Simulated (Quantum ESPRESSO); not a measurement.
# CuF2 (P4/mmm) in Quantum ESPRESSO: reference runs, part 2 of 2

Quantum ESPRESSO 7.5. The steps go on from the part before.

## Step 3: Single point, PBEsol (atoms moved at random, drawn with an rms of 0.05 Å)

Contents of pw.in:

```
&CONTROL
  calculation = 'scf'
  prefix = 'pwscf'
  outdir = './tmp'
  pseudo_dir = './pseudo'
  tprnfor = .true.
  tstress = .true.
  disk_io = 'nowf'
/
&SYSTEM
  ibrav = 0
  nat = 3
  ntyp = 2
  ecutwfc = 56
  ecutrho = 448
  nbnd = 24
  occupations = 'smearing'
  smearing = 'fd'
  degauss = 0.00367493
/
&ELECTRONS
  conv_thr = 6d-10
  electron_maxstep = 120
  mixing_beta = 0.5
/
ATOMIC_SPECIES
Cu    63.5460 cu_pbesol_v1.2.uspp.F.UPF
F     18.9984 f_pbesol_v1.4.uspp.F.UPF
CELL_PARAMETERS angstrom
   3.7470110000    0.0000000000    0.0000000000
   0.0000000000    3.7470110000    0.0000000000
   0.0000000000    0.0000000000    3.6073050000
ATOMIC_POSITIONS crystal
Cu    -0.0046550000   -0.0186150000    0.0058230000
F     -0.0016760000    0.4984170000   -0.0127720000
F      0.4978930000   -0.0225420000    0.0003860000
K_POINTS automatic
7 7 7 0 0 0
```

Potentials or basis: GBRV 1.5 PBEsol.

Run with:

```console
$ OMP_NUM_THREADS=1 mpirun -n 2 pw.x -nk 2 -in pw.in > pw.out
```

pw.out:

```text
This program is part of the open-source Quantum ESPRESSO suite
     for quantum simulation of materials; please cite
[... 10 lines left out ...]
     --------------------
     sticks:   dense  smooth     PW     G-vecs:    dense   smooth      PW
     Sum        1781     885    261                54657    19373    3117

     Using Slab Decomposition

     bravais-lattice index     =            0
     lattice parameter (alat)  =       7.0808  a.u.
     unit-cell volume          =     341.7822 (a.u.)^3
     number of atoms/cell      =            3
     number of atomic types    =            2
     number of electrons       =        33.00
     number of Kohn-Sham states=           24
     kinetic-energy cutoff     =      56.0000  Ry
     charge density cutoff     =     448.0000  Ry
     scf convergence threshold =      6.0E-10
     mixing beta               =       0.5000
     number of iterations used =            8  plain     mixing
     Exchange-correlation= SLA  PW   PSX  PSC
                           (   1   4  10   8   0   0   0)

     celldm(1)=   7.080825  celldm(2)=   0.000000  celldm(3)=   0.000000
     celldm(4)=   0.000000  celldm(5)=   0.000000  celldm(6)=   0.000000

     crystal axes: (cart. coord. in units of alat)
               a(1) = (   1.000000   0.000000   0.000000 )
               a(2) = (   0.000000   1.000000   0.000000 )
               a(3) = (   0.000000   0.000000   0.962715 )

     reciprocal axes: (cart. coord. in units 2 pi/alat)
               b(1) = (  1.000000  0.000000  0.000000 )
               b(2) = (  0.000000  1.000000  0.000000 )
               b(3) = (  0.000000  0.000000  1.038729 )

     PseudoPot. # 1 for Cu read from file:
     cu_pbesol_v1.2.uspp.F.UPF
     Pseudo is Ultrasoft + core correction, Zval = 19.0
     Generated by new atomic code, or converted to UPF format
     Using radial grid of  867 points,  6 beta functions with:
                l(1) =   0
                l(2) =   0
                l(3) =   1
                l(4) =   1
                l(5) =   2
                l(6) =   2
     Q(r) pseudized with  8 coefficients,  rinner =    1.150   1.150   1.150
                                                       1.150   1.150

     PseudoPot. # 2 for F  read from file:
     f_pbesol_v1.4.uspp.F.UPF
     Pseudo is Ultrasoft, Zval =  7.0
     Generated by new atomic code, or converted to UPF format
     Using radial grid of  799 points,  4 beta functions with:
                l(1) =   0
                l(2) =   0
                l(3) =   1
                l(4) =   1
     Q(r) pseudized with  8 coefficients,  rinner =    0.950   0.950   0.950

     atomic species   valence    mass     pseudopotential
     Cu               19.00    63.54600     Cu( 1.00)
     F                 7.00    18.99840     F ( 1.00)

     No symmetry found

   Cartesian axes

     site n.     atom                  positions (alat units)
         1        Cu     tau(   1) = (  -0.0046550  -0.0186150   0.0056059  )
         2        F      tau(   2) = (  -0.0016760   0.4984170  -0.0122958  )
         3        F      tau(   3) = (   0.4978930  -0.0225420   0.0003716  )

     number of k points=   172  Fermi-Dirac smearing, width (Ry)=  0.0037

     Number of k-points >= 100: set verbosity='high' to print them.

     Dense  grid:    54657 G-vectors     FFT dimensions: (  48,  48,  45)

     Smooth grid:    19373 G-vectors     FFT dimensions: (  36,  36,  36)

     Initial potential from superposition of free atoms

     starting charge      32.0000, renormalised to      33.0000
     Starting wfcs are   21 randomized atomic wfcs +    3 random wfcs

     Self-consistent Calculation

     iteration #  1     ecut=    56.00 Ry     beta= 0.50
     Davidson diagonalization with overlap
     ethr =  1.00E-02,  avg # of iterations =  5.8

     total energy              =    -500.24640115 Ry
     estimated scf accuracy    <       0.57614042 Ry

     iteration #  2     ecut=    56.00 Ry     beta= 0.50
     Davidson diagonalization with overlap
     ethr =  1.75E-03,  avg # of iterations =  3.0

     total energy              =    -500.30037229 Ry
     estimated scf accuracy    <       1.29508766 Ry

     iteration #  3     ecut=    56.00 Ry     beta= 0.50
     Davidson diagonalization with overlap
     ethr =  1.75E-03,  avg # of iterations =  2.0

     total energy              =    -500.51430690 Ry
     estimated scf accuracy    <       0.02639923 Ry

     iteration #  4     ecut=    56.00 Ry     beta= 0.50
     Davidson diagonalization with overlap
     ethr =  8.00E-05,  avg # of iterations =  3.1

     total energy              =    -500.51568973 Ry
     estimated scf accuracy    <       0.00676830 Ry

     iteration #  5     ecut=    56.00 Ry     beta= 0.50
     Davidson diagonalization with overlap
     ethr =  2.05E-05,  avg # of iterations =  2.9

     total energy              =    -500.51658295 Ry
     estimated scf accuracy    <       0.00137172 Ry

     iteration #  6     ecut=    56.00 Ry     beta= 0.50
     Davidson diagonalization with overlap
     ethr =  4.16E-06,  avg # of iterations =  3.0

     total energy              =    -500.51681083 Ry
     estimated scf accuracy    <       0.00000620 Ry

     iteration #  7     ecut=    56.00 Ry     beta= 0.50
     Davidson diagonalization with overlap
     ethr =  1.88E-08,  avg # of iterations =  3.9

     total energy              =    -500.51681429 Ry
     estimated scf accuracy    <       0.00000124 Ry

     iteration #  8     ecut=    56.00 Ry     beta= 0.50
     Davidson diagonalization with overlap
     ethr =  3.77E-09,  avg # of iterations =  2.0

     total energy              =    -500.51681449 Ry
     estimated scf accuracy    <       0.00000026 Ry

     iteration #  9     ecut=    56.00 Ry     beta= 0.50
     Davidson diagonalization with overlap
     ethr =  7.74E-10,  avg # of iterations =  1.8

     total energy              =    -500.51681451 Ry
     estimated scf accuracy    <          9.9E-09 Ry

     iteration # 10     ecut=    56.00 Ry     beta= 0.50
     Davidson diagonalization with overlap
     ethr =  3.00E-11,  avg # of iterations =  2.6

     End of self-consistent calculation

     Number of k-points >= 100: set verbosity='high' to print the bands.

     the Fermi energy is     1.4866 ev

!    total energy              =    -500.51681452 Ry
     estimated scf accuracy    <          3.4E-10 Ry
     smearing contrib. (-TS)   =      -0.00062051 Ry
     internal energy E=F+TS    =    -500.51619400 Ry

     The total energy is F=E-TS. E is the sum of the following terms:
     one-electron contribution =    -497.76879493 Ry
     hartree contribution      =     258.72337433 Ry
     xc contribution           =     -56.61820882 Ry
     ewald contribution        =    -204.85256458 Ry

     convergence has been achieved in  10 iterations

     Forces acting on atoms (cartesian axes, Ry/au):

     atom    1 type  1   force =     0.00637257    0.04024228   -0.00336538
     atom    2 type  2   force =    -0.00049956   -0.04626618    0.00151466
     atom    3 type  2   force =    -0.00587302    0.00602390    0.00185072

     Total force =     0.062359     Total SCF correction =     0.000095

     Computing stress (Cartesian axis) and pressure

          total   stress  (Ry/bohr**3)                   (kbar)     P=      -24.64
  -0.00028106  -0.00000164   0.00000080          -41.34       -0.24        0.12
  -0.00000164  -0.00020764   0.00001648           -0.24      -30.55        2.42
   0.00000080   0.00001648  -0.00001379            0.12        2.42       -2.03

=------------------------------------------------------------------------------=
   JOB DONE.
=------------------------------------------------------------------------------=
```

What came out:

- Free energy: -6809.8782 eV
- Pressure: -2.5 GPa
- Largest force: 1.190 eV/Å
- Band gap on the k mesh: none (metal or under the smearing width)

Forces in eV/Å, atoms in the order of the input:
```
Cu   0.164  1.035 -0.087
F   -0.013 -1.190  0.039
F   -0.151  0.155  0.048
```

Stress tensor (GPa, compression positive):
```
-4.13 -0.02  0.01
-0.02 -3.05  0.24
 0.01  0.24 -0.20
```

Caveat: an odd number of electrons without spin polarisation forces a metal; a magnetic or distorted state may lie lower; the run has no spin polarisation; semilocal functionals often make such compounds metallic where correlation or magnetic order opens a gap, which also shifts bond lengths.
